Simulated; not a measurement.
# Ga2AsP (R3m): equation of state

Aim: energy against volume of Ga2AsP in PBE, for its equilibrium volume and stiffness.

All numbers are computed with an electronic-structure code; they aren't measurements. Logs are shortened: lines on timing, memory, paths and dates and some standing lists are left out, and cuts for length are marked.

**1. Starting point**

It takes space group R3m (No. 160, trigonal). Conventional cell: a = 3.930 Å, b = 3.930 Å, c = 19.252 Å, α = 90.00°, β = 90.00°, γ = 120.00°. Around As (site symmetry 3m) lie 4 Ga at 2.42 to 2.45 Å. Ga (site symmetry 3m) has 1 P at 2.36 Å and 3 As at 2.42 Å as nearest neighbours. Ga (site symmetry 3m) has 3 P at 2.39 Å and 1 As at 2.45 Å as nearest neighbours. P (site symmetry 3m) is surrounded by 4 Ga at 2.36 to 2.39 Å.

The cell comes from a database or a generator and needn't be the stable form of this composition.

**2. Single point, PBE, 20.17 Å³/atom (volume scaled by 0.94)**

Input file input.yaml:

```yaml
crystal:
  lattice:
    - [1.9249939076, 1.1113957507, 6.286263525]
    - [-1.9249939076, 1.1113957507, 6.286263525]
    - [0.0, -2.2227915014, 6.286263525]
  atoms:
    - { symbol: As, position: [0.87506653, 0.87506653, 0.87506653] }
    - { symbol: Ga, position: [0.49750896, 0.49750896, 0.49750896] }
    - { symbol: Ga, position: [0.0024443, 0.0024443, 0.0024443] }
    - { symbol: P, position: [0.37498022, 0.37498022, 0.37498022] }
hamiltonian:
  xc: pbe
  pseudopotentials: { kind: paw }
kpoints:
  mp_grid: { grid: [8, 8, 8] }
scf:
  occupations: { method: fermi_dirac, width: 0.05 }
output:
  forces: true
  stress: true
  eigenvalues: true
```

Potentials or basis: built-in PAW.

Command:

```
dft run input.yaml --threads 2 --pin off --max-ram 5120MiB --backend cpu --events-out ev --progress --plain --runs-dir out
```

The log of the run:

```text
Warning: RAYON_NUM_THREADS=2 ignored (pool sized by the plan → 2); use --threads N
basis.fft_grid_basis auto: the FFT boxes are laid along the combinations [[1, 0, -1], [0, 1, -1], [0, 0, 1]] of the cell's own vectors, 3.850, 3.850 and 6.668 Å long. The dense box has 27×27×45 points. Along the cell's own vectors, as sized, it would have 45×45×45, 2.78 times as many. Of the 6 symmetry operations that the crystal satisfies within crystal.symmetry.tolerance (time reversal apart; of a slab, those that keep its plane) the dense box along the cell's own vectors carries 6, and the one as laid loses 4 of those. basis.fft_grid_basis: typed keeps the cell's own vectors: state it where this run's energies or levels are differenced outside the engine with another run's, or held beside a run that keeps those vectors.
Engine: dft, aarch64-unknown-linux-gnu
Pseudopotentials: kind: paw
Pseudopotential: As, paw, valence charge 15, recommended cutoff 420 eV (normal), As.paw
Pseudopotential: Ga, paw, valence charge 13, recommended cutoff 420 eV (normal), Ga.paw
Pseudopotential: P, paw, valence charge 5, recommended cutoff 420 eV (normal), P.paw
Functional definition: PBE
  parameter kappa = 0.804
  parameter beta = 0.06672455060314922
  exchange = pbe_x(kappa = kappa, mu = beta*pi^2/3)
  correlation = pbe_c(beta = beta)
Crystal: 4 atoms, lattice volume = 80.694 Å³
Basis set: ecut = 420 eV, 1545 PW (Γ), FFT grids on a1−a3, a2−a3, a3, exchange–correlation on 54×54×90 points (8 copies of the dense FFT grid, shifted against one another)
Bands: 28, of which v1, the nominal top of the filled ones, is band 23 counted from 1 (22 counted from 0)
Symmetry: 6 space group operations
Space group: R3m (ITA 160), of the structure as read, at distance tolerance 4.3e-5 Å
k-points: 65 of 512 (time reversal used)
Non-local potential: As, projectors of the file, l = 0: 2, l = 1: 2, l = 2: 3, l = 3: 1
Non-local potential: Ga, projectors of the file, l = 0: 2, l = 1: 2, l = 2: 3, l = 3: 1
Non-local potential: P, projectors of the file, l = 0: 2, l = 1: 2, l = 2: 2
PAW form: soft (Blöchl's): semilocal exchange-correlation on the pseudo side does not see the compensation charge
PAW one-centre angular grid: As, 590 points (default); XC on 64 Gauss nodes
PAW one-centre angular grid: Ga, 590 points (default); XC on 64 Gauss nodes
PAW one-centre angular grid: P, 110 points (default); XC on 64 Gauss nodes
Initial density: superposition of atomic densities (neutral atoms: chi_scale 0, normalization atom), corrected by the library's trained network
Initial wavefunctions: pseudopotential atomic-orbital guess
Functional: x = pbe(κ = 0.804, μ = 0.2195149727645171), c = pbe(β = 0.06672455060314922)
SCF iter   1: F=—  HF=-13179.180170 eV  |F-HF|=—  |Δ(HF+E_count)|=         —  Δρ=1.65e-3  dr2=4.30e-3  ethr=1.77e-3  ⟨swp⟩=6.8  Hψ=8342  notcnv=0
preconditioner: auto → Resta (q_TF=auto, 2.484 Å⁻¹)  ε∞=3.9  [insulator: Δε(μ)=1.305 eV  Ē_g=14.514 eV  σ=0.050 eV  W_gap=1.00  n_scr=22 (ndim 8)  ℏωp=24.8 eV  f_vac=0.031  D(μ)=0.00/eV (n_scr^D=0)  ε∞_Penn≈3.9]
SCF iter   2: F=—  HF=-13179.176742 eV  |F-HF|=—  |Δ(HF+E_count)|=   3.43e-3  Δρ=1.16e-3  dr2=9.88e-4  ethr=9.34e-6  ⟨swp⟩=2.1  Hψ=3631  notcnv=0  defer=7
SCF iter   3: F=—  HF=-13179.176513 eV  |F-HF|=—  |Δ(HF+E_count)|=   2.29e-4  Δρ=4.28e-4  dr2=2.64e-4  ethr=2.15e-6  ⟨swp⟩=2.0  Hψ=2572  notcnv=0  defer=7
SCF iter   4: F=—  HF=-13179.176537 eV  |F-HF|=—  |Δ(HF+E_count)|=   2.31e-5  Δρ=1.82e-4  dr2=3.44e-5  ethr=5.73e-7  ⟨swp⟩=2.0  Hψ=2297  notcnv=0  defer=7
SCF iter   5: F=—  HF=-13179.176561 eV  |F-HF|=—  |Δ(HF+E_count)|=   2.40e-5  Δρ=5.41e-5  dr2=3.73e-6  ethr=7.48e-8  ⟨swp⟩=2.0  Hψ=3276  notcnv=0  defer=7
SCF iter   6: F=—  HF=-13179.176565 eV  |F-HF|=—  |Δ(HF+E_count)|=   4.10e-6  Δρ=2.00e-5  dr2=3.48e-7  ethr=8.10e-9  ⟨swp⟩=2.0  Hψ=3281  notcnv=0  defer=7
SCF iter   7: F=-13179.176565 eV  HF=-13179.176565 eV  |F-HF|=5.07e-8  |Δ(HF+E_count)|=   9.63e-8  Δρ=9.57e-6  dr2=4.65e-8  ethr=2.17e-10  ⟨swp⟩=8.7  Hψ=10042  notcnv=0
SCF 1 converged in 7 iterations: F = -13179.176565 eV  dr2 = 4.65e-8
SCF converged after 7 iterations
Free energy (F): -13179.176565 eV
Harris-Foulkes:  -13179.176565 eV  (|F-HF|=5.07e-8)
Internal energy: -13179.176565 eV  (E = F + TS)
E sigma→0 (E₀):  -13179.176565 eV
Entropy (-TS):   -0.000000 eV (-0.000 meV/atom)
Fermi energy:    9.192061 eV
--- Per-component energies (eV) ---
  E_band       = -341.441322
  E_kinetic    = 409.351614
  E_local      = -6259.343481  (includes V_loc(G=0)·N_el)
  E_nonlocal   = 212.837136
  E_hartree    = 3075.826713
  E_xc         = -281.144861
  E_vxc        = -259.052561  (∫ρ·V_xc dr)
  E_paw        = -6381.794656  (= ΣΔE_a)
  E_vpaw       = -596.879369  (= ΣTr[D̂ρ^β])
  E_aug_tail   = -0.000232  (compensation charges beyond the density's cutoff)
  E_ewald      = -3954.908796
  E_smearing   = -0.000000  (= −TS)
  E_closure    = 0.000000  (closes the sum)
  Σ components = -13179.176565   (vs F -13179.176565, Δ=0.00e0)
--- Forces (eV/Å), atoms counted from 1 ---
  atom   1  As     0.00000000    -0.00000000     0.08967021
  atom   2  Ga    -0.00000000    -0.00000000    -0.05470652
  atom   3  Ga    -0.00000000     0.00000000     0.05124653
  atom   4  P      0.00000000     0.00000000    -0.08622008
  max |Σ_I F_I| component: 9.87e-6 eV/Å
--- Stress (GPa, compression-positive) ---
        8.333268       0.000000       0.000000
        0.000000       8.333268       0.000000
        0.000000       0.000000       8.424156
  P = ⅓ Tr σ = 8.3636 GPa (83.636 kbar)
--- Band table (eV; the first three rows and the last of 65) ---
  k-point 0: bands = ["-26.5284", "-26.5252", "-26.5252", "-26.5127", "-26.5127", "-6.4400", "-6.3568", "-6.3568", "-6.2775", "-6.2721", "-6.2721", "-6.2161", "-6.2161", "-6.1303", "-6.1303", "-4.5968", "-2.4664", "1.4901", "7.1663", "7.1663", "8.4546", "8.5628", "8.5628", "9.9033", "10.1523", "12.2172", "12.2172", "12.3249"]
  k-point 1: bands = ["-26.5282", "-26.5253", "-26.5250", "-26.5128", "-26.5126", "-6.4403", "-6.3659", "-6.3509", "-6.2773", "-6.2744", "-6.2700", "-6.2210", "-6.2115", "-6.1339", "-6.1303", "-4.4036", "-2.3402", "1.6177", "6.0018", "6.9383", "7.0201", "8.1132", "8.1165", "10.8367", "11.1754", "12.0586", "12.7965", "12.8368"]
  k-point 2: bands = ["-26.5278", "-26.5254", "-26.5247", "-26.5129", "-26.5121", "-6.4459", "-6.3846", "-6.3375", "-6.2844", "-6.2774", "-6.2643", "-6.2206", "-6.2007", "-6.1421", "-6.1291", "-3.8542", "-2.0150", "1.8534", "4.4849", "5.0120", "6.4943", "7.2459", "7.3292", "10.9392", "11.4587", "12.2988", "13.9470", "14.0261"]
  k-point 64: bands = ["-26.5284", "-26.5252", "-26.5252", "-26.5127", "-26.5127", "-6.4264", "-6.3545", "-6.3545", "-6.3029", "-6.2670", "-6.2670", "-6.2227", "-6.2227", "-6.1313", "-6.1313", "-3.9279", "-3.6461", "4.1839", "4.4805", "7.4252", "7.4252", "8.0610", "8.0610", "10.2271", "10.7234", "12.9160", "12.9160", "13.4577"]
```

Run time: 5.5 s. Hardware: 2 threads of Arm Neoverse V2, shared host; peak memory 0.4 GiB.

What came out:

| Quantity | Value |
| --- | --- |
| Free energy | -13179.1766 eV |
| Pressure | 8.4 GPa |
| Largest force | 0.090 eV/Å |
| Band gap on the k mesh | 1.31 eV, indirect (least direct gap 1.34 eV) |

**3. Single point, PBE, 20.60 Å³/atom (volume scaled by 0.96)**

Changes to input.yaml since step 2:

```diff
@@ -2,5 +2,5 @@
   lattice:
-    - [1.9249939076, 1.1113957507, 6.286263525]
-    - [-1.9249939076, 1.1113957507, 6.286263525]
-    - [0.0, -2.2227915014, 6.286263525]
+    - [1.9385506494, 1.1192227392, 6.3305344451]
+    - [-1.9385506494, 1.1192227392, 6.3305344451]
+    - [0.0, -2.2384454784, 6.3305344451]
   atoms:
```

Potentials or basis: built-in PAW.

Command:

```
dft run input.yaml --threads 2 --pin off --max-ram 5120MiB --backend cpu --events-out ev --progress --plain --runs-dir out
```

Run time: 5.6 s. Hardware: 2 threads of Arm Neoverse V2, shared host; peak memory 0.4 GiB.

Results (log left out):

```yaml
Free_energy: -13179.2547 eV
Pressure: 6.3 GPa
Largest_force: 0.071 eV/Å
Band_gap_on_the_k_mesh: 1.25 eV, direct
```

**4. Single point, PBE, 21.03 Å³/atom (volume scaled by 0.98)**

Changes to input.yaml since step 3:

```diff
@@ -2,5 +2,5 @@
   lattice:
-    - [1.9385506494, 1.1192227392, 6.3305344451]
-    - [-1.9385506494, 1.1192227392, 6.3305344451]
-    - [0.0, -2.2384454784, 6.3305344451]
+    - [1.9519203867, 1.1269417607, 6.374194683]
+    - [-1.9519203867, 1.1269417607, 6.374194683]
+    - [0.0, -2.2538835213, 6.374194683]
   atoms:
```

Command:

```
dft run input.yaml --threads 2 --pin off --max-ram 5120MiB --backend cpu --events-out ev --progress --plain --runs-dir out
```

It took 5.7 s on 2 threads of Arm Neoverse V2, shared host; peak memory 0.41 GiB.

The run converged. Its results:

```
Free energy            : -13179.3113 eV
Pressure               : 4.4 GPa
Largest force          : 0.053 eV/Å
Band gap on the k mesh : 1.13 eV, direct
```

**5. Single point, PBE, 21.46 Å³/atom**

Changes to input.yaml since step 4:

```diff
@@ -2,5 +2,5 @@
   lattice:
-    - [1.9519203867, 1.1269417607, 6.374194683]
-    - [-1.9519203867, 1.1269417607, 6.374194683]
-    - [0.0, -2.2538835213, 6.374194683]
+    - [1.965109438, 1.134556463, 6.4172648725]
+    - [-1.965109438, 1.134556463, 6.4172648725]
+    - [0.0, -2.269112926, 6.4172648725]
   atoms:
```

Potentials or basis: built-in PAW.

Command:

```
dft run input.yaml --threads 2 --pin off --max-ram 5120MiB --backend cpu --events-out ev --progress --plain --runs-dir out
```

The log of the run:

```text
Warning: RAYON_NUM_THREADS=2 ignored (pool sized by the plan → 2); use --threads N
basis.fft_grid_basis auto: the FFT boxes are laid along the combinations [[1, 0, -1], [0, 1, -1], [0, 0, 1]] of the cell's own vectors, 3.930, 3.930 and 6.807 Å long. The dense box has 27×27×48 points. Along the cell's own vectors, as sized, it would have 48×48×48, 3.16 times as many. Of the 6 symmetry operations that the crystal satisfies within crystal.symmetry.tolerance (time reversal apart; of a slab, those that keep its plane) the dense box along the cell's own vectors carries 6, and the one as laid loses 4 of those. basis.fft_grid_basis: typed keeps the cell's own vectors: state it where this run's energies or levels are differenced outside the engine with another run's, or held beside a run that keeps those vectors.
[... 10 set-up lines as earlier in the session ...]
Crystal: 4 atoms, lattice volume = 85.845 Å³
Basis set: ecut = 420 eV, 1701 PW (Γ), FFT grids on a1−a3, a2−a3, a3, exchange–correlation on 54×54×96 points (8 copies of the dense FFT grid, shifted against one another)
[... 40 lines left out ...]
  E_vpaw       = -598.609372  (= ΣTr[D̂ρ^β])
  E_aug_tail   = -0.000229  (compensation charges beyond the density's cutoff)
  E_ewald      = -3874.173718
  E_smearing   = -0.000000  (= −TS)
  E_closure    = -0.000000  (closes the sum)
  Σ components = -13179.348757   (vs F -13179.348757, Δ=0.00e0)
--- Forces (eV/Å), atoms counted from 1 ---
  atom   1  As     0.00000000     0.00000000     0.03688983
  atom   2  Ga    -0.00000000    -0.00000000    -0.03574328
  atom   3  Ga    -0.00000000     0.00000000     0.03137814
  atom   4  P      0.00000000     0.00000000    -0.03253623
  max |Σ_I F_I| component: 1.15e-5 eV/Å
--- Stress (GPa, compression-positive) ---
        2.636128       0.000000       0.000000
        0.000000       2.636128      -0.000000
        0.000000      -0.000000       2.701028
  P = ⅓ Tr σ = 2.6578 GPa (26.578 kbar)
--- Band table (eV; the first three rows and the last of 65) ---
  k-point 0: bands = ["-27.2889", "-27.2855", "-27.2855", "-27.2754", "-27.2754", "-7.1488", "-7.0857", "-7.0857", "-7.0148", "-7.0148", "-6.9874", "-6.9387", "-6.9387", "-6.8642", "-6.8642", "-4.9651", "-3.0385", "1.0106", "6.4231", "6.4231", "7.6145", "7.7213", "7.7213", "8.7176", "8.9834", "11.3920", "11.3920", "11.4834"]
  k-point 1: bands = ["-27.2887", "-27.2855", "-27.2854", "-27.2755", "-27.2753", "-7.1490", "-7.0918", "-7.0810", "-7.0171", "-7.0135", "-6.9872", "-6.9424", "-6.9344", "-6.8671", "-6.8642", "-4.7886", "-2.9218", "1.1174", "5.3125", "6.1537", "6.2150", "7.3015", "7.3167", "9.7430", "10.0461", "11.2101", "11.9460", "11.9620"]
  k-point 2: bands = ["-27.2884", "-27.2857", "-27.2851", "-27.2755", "-27.2749", "-7.1539", "-7.1027", "-7.0703", "-7.0219", "-7.0097", "-6.9942", "-6.9416", "-6.9246", "-6.8734", "-6.8632", "-4.2849", "-2.6249", "1.2945", "3.9042", "4.2688", "5.8057", "6.4910", "6.5971", "10.0639", "10.4967", "11.2911", "12.9529", "13.0771"]
  k-point 64: bands = ["-27.2889", "-27.2855", "-27.2855", "-27.2754", "-27.2754", "-7.1407", "-7.0843", "-7.0843", "-7.0126", "-7.0126", "-7.0018", "-6.9419", "-6.9419", "-6.8649", "-6.8649", "-4.3628", "-4.0815", "3.4874", "3.7768", "6.6596", "6.6596", "7.2713", "7.2713", "9.1890", "9.6558", "12.0576", "12.0576", "12.5483"]
```

Run time: 7 s. Hardware: 2 threads of Arm Neoverse V2, shared host; peak memory 0.42 GiB.

What came out:

```yaml
Free_energy: -13179.3488 eV
Pressure: 2.7 GPa
Largest_force: 0.037 eV/Å
Band_gap_on_the_k_mesh: 1.00 eV, direct
```

**6. Single point, PBE, 21.89 Å³/atom (volume scaled by 1.02)**

Changes to input.yaml since step 5:

```diff
@@ -2,5 +2,5 @@
   lattice:
-    - [1.965109438, 1.134556463, 6.4172648725]
-    - [-1.965109438, 1.134556463, 6.4172648725]
-    - [0.0, -2.269112926, 6.4172648725]
+    - [1.9781237871, 1.1420703009, 6.4597645539]
+    - [-1.9781237871, 1.1420703009, 6.4597645539]
+    - [0.0, -2.2841406019, 6.4597645539]
   atoms:
```

Potentials or basis: built-in PAW.

Command:

```
dft run input.yaml --threads 2 --pin off --max-ram 5120MiB --backend cpu --events-out ev --progress --plain --runs-dir out
```

It took 5.8 s on 2 threads of Arm Neoverse V2, shared host; peak memory 0.41 GiB.

Results (log left out):

```
Free energy            : -13179.3689 eV
Pressure               : 1.1 GPa
Largest force          : 0.031 eV/Å
Band gap on the k mesh : 0.85 eV, direct
```

**7. Single point, PBE, 22.32 Å³/atom (volume scaled by 1.04)**

Changes to input.yaml since step 6:

```diff
@@ -2,5 +2,5 @@
   lattice:
-    - [1.9781237871, 1.1420703009, 6.4597645539]
-    - [-1.9781237871, 1.1420703009, 6.4597645539]
-    - [0.0, -2.2841406019, 6.4597645539]
+    - [1.9909691066, 1.1494865497, 6.5017122524]
+    - [-1.9909691066, 1.1494865497, 6.5017122524]
+    - [0.0, -2.2989730993, 6.5017122524]
   atoms:
```

Command:

```
dft run input.yaml --threads 2 --pin off --max-ram 5120MiB --backend cpu --events-out ev --progress --plain --runs-dir out
```

It took 5.8 s on 2 threads of Arm Neoverse V2, shared host; peak memory 0.41 GiB.

It converged, with:

| Property | Result |
| --- | --- |
| Free energy | -13179.3736 eV |
| Pressure | -0.2 GPa |
| Largest force | 0.026 eV/Å |
| Band gap on the k mesh | 0.71 eV, direct |

**8. Single point, PBE, 22.75 Å³/atom (volume scaled by 1.06)**

Changes to input.yaml since step 7:

```diff
@@ -2,5 +2,5 @@
   lattice:
-    - [1.9909691066, 1.1494865497, 6.5017122524]
-    - [-1.9909691066, 1.1494865497, 6.5017122524]
-    - [0.0, -2.2989730993, 6.5017122524]
+    - [2.0036507804, 1.1568083174, 6.5431255489]
+    - [-2.0036507804, 1.1568083174, 6.5431255489]
+    - [0.0, -2.3136166349, 6.5431255489]
   atoms:
@@ -21 +21,5 @@
   eigenvalues: true
+  write_density: true
+  write_potential: true
+  elf: true
+  volumetric_format: npy
```

Command:

```
dft run input.yaml --threads 2 --pin off --max-ram 5120MiB --backend cpu --events-out ev --progress --plain --runs-dir out
```

Run time: 8.7 s. Hardware: 2 threads of Arm Neoverse V2, shared host; peak memory 0.43 GiB.

It converged, with:

| Property | Result |
| --- | --- |
| Free energy | -13179.3644 eV |
| Pressure | -1.5 GPa |
| Largest force | 0.022 eV/Å |
| Band gap on the k mesh | 0.57 eV, direct |

**9. Equation of state, PBE**

Potentials or basis: built-in PAW.

This step only gathers the single runs of the series.

What came out:

| Property | Result |
| --- | --- |
| Equilibrium volume | 22.24 Å³/atom |
| Bulk modulus at fixed shape and positions | 68 GPa |
| Pressure derivative of the bulk modulus | 4.6 |

Energy against volume, from the lowest point:
| volume (Å³/atom) | energy (meV/atom) |
| --- | --- |
| 20.174 | 49.26 |
| 20.603 | 29.73 |
| 21.032 | 15.56 |
| 21.461 | 6.21 |
| 21.890 | 1.17 |
| 22.320 | 0.00 |
| 22.749 | 2.30 |

Caveat: the cell was scaled at fixed shape and fractional positions, which overstates the stiffness of a crystal with free parameters, most of all of layers and chains.
